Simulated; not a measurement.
Is this Ti₂C structure a true minimum?

It was relaxed at this level from a Materials Project cell.

All numbers below come from DFT PBE, scalar-relativistic, plane waves, PAW. Settings: cutoff 420 eV, Γ-centred mesh 8×8×8 on the computed 12-atom cell, Gaussian smearing of 0.10 eV; no spin polarisation.

The cell below (12 atoms, space group Fd-3m (No. 227)) is relaxed within its symmetry.

```
Ti C
1.0
     0.00000    4.31775    4.31775
     4.31775    0.00000    4.31775
     4.31775    4.31775    0.00000
Ti C
8 4
Direct
  0.35631 0.88123 0.88123
  0.88123 0.88123 0.88123
  0.88123 0.88123 0.35631
  0.36877 0.89369 0.36877
  0.36877 0.36877 0.36877
  0.89369 0.36877 0.36877
  0.36877 0.36877 0.89369
  0.88123 0.35631 0.88123
  0.12500 0.12500 0.12500
  0.62500 0.12500 0.12500
  0.12500 0.12500 0.62500
  0.12500 0.62500 0.12500
```

For the test it was strained at random (σ = 1.5 % a component), the atoms were moved at random (σ = 0.15 Å), and all was relaxed again on a coarse 4×4×4 mesh (in the run’s order of axes) with 0.20 eV smearing, with no symmetry imposed.

Question: Is the structure stable against such a distortion?

Answer: It returns, within 1 meV/atom of the unmoved cell on that mesh and with the same symmetry when read at 0.1 Å (I4_1/amd at 0.01 Å, so small strains and shifts remain). So it is stable against the distortions that fit this cell and that this random move excites. Modes that don't fit the cell aren't tested.

Wall-clock times with 12 atoms in the input, where recorded: PBE single point, 12 s; PBE cell relaxation (2 runs), 2.8 to 5.2 min each. They ran on one thread of Intel Xeon Platinum 8259CL (Skylake/Cascade Lake). The times give a sense of scale, and aren't a controlled comparison. The hosts were shared with other jobs. The program was a development build.
